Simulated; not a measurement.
# NaNbO3: frozen normal mode

These are results of DFT PBE, scalar-relativistic, plane waves, PAW, not measurements. The runs took a 420 eV cutoff, a Γ-centred 6×6×6 mesh and Gaussian smearing (0.05 eV). No spin polarisation. Energies are free energies at this smearing, counted from the undisturbed cell; pressure is positive in compression.

Reference structure (relaxed at this level; it needn't be the usual structure):

```yaml
crystal:
  lattice:
    - [2.77327, 1.60115, 4.63909]
    - [-2.77327, 1.60115, 4.63909]
    - [0.00000, -3.20229, 4.63909]
  atoms:
    - { symbol: Na, position: [0.72692, 0.72692, 0.72692] }
    - { symbol: Na, position: [0.22692, 0.22692, 0.22692] }
    - { symbol: Nb, position: [0.98596, 0.98596, 0.98596] }
    - { symbol: Nb, position: [0.48596, 0.48596, 0.48596] }
    - { symbol: O, position: [0.75493, 0.31557, 0.18812] }
    - { symbol: O, position: [0.18812, 0.75493, 0.31557] }
    - { symbol: O, position: [0.31557, 0.18812, 0.75493] }
    - { symbol: O, position: [0.81557, 0.25493, 0.68812] }
    - { symbol: O, position: [0.25493, 0.68812, 0.81557] }
    - { symbol: O, position: [0.68812, 0.81557, 0.25493] }
```

A zone-centre mode of this cell is frozen in: each atom moves by x times its row below, so x is the largest displacement.
```
atom ux uy uz
 Na1  -0.207   0.094   0.000
 Na2   0.199   0.109   0.000
 Nb3   0.162   0.080   0.000
 Nb4  -0.168   0.068   0.000
  O5  -0.619  -0.215  -0.755
  O6  -0.569  -0.181   0.671
  O7  -0.564  -0.242   0.084
  O8   0.633  -0.175  -0.728
  O9   0.585  -0.137   0.705
 O10   0.576  -0.197   0.024
```

| x (Å) | ΔE (meV/cell) | force along the mode (eV/Å) | pressure (GPa) | gap on the mesh (eV) |
| --- | --- | --- | --- | --- |
| -0.1200 | 19.9 | 0.37 | -0.3 | 2.66 |
| -0.0600 | 4.6 | 0.16 | -0.1 | 2.77 |
| 0.0000 | 0.0 | 0.00 | 0.0 | 2.88 |
| 0.0300 | 1.1 | -0.07 | 0.0 | 2.84 |
| 0.0900 | 10.1 | ? | ? | 2.77 |
| 0.1200 | 18.6 | -0.33 | -0.3 | 2.73 |

(1) Give the withheld values.

## Answers

(1) force along the mode (eV/Å) at x (Å) = 0.0900: -0.23; pressure (GPa) at x (Å) = 0.0900: -0.2.

Cost: 6 runs of about 5.5 core-minutes in all, on Arm Neoverse V1 (shared hosts).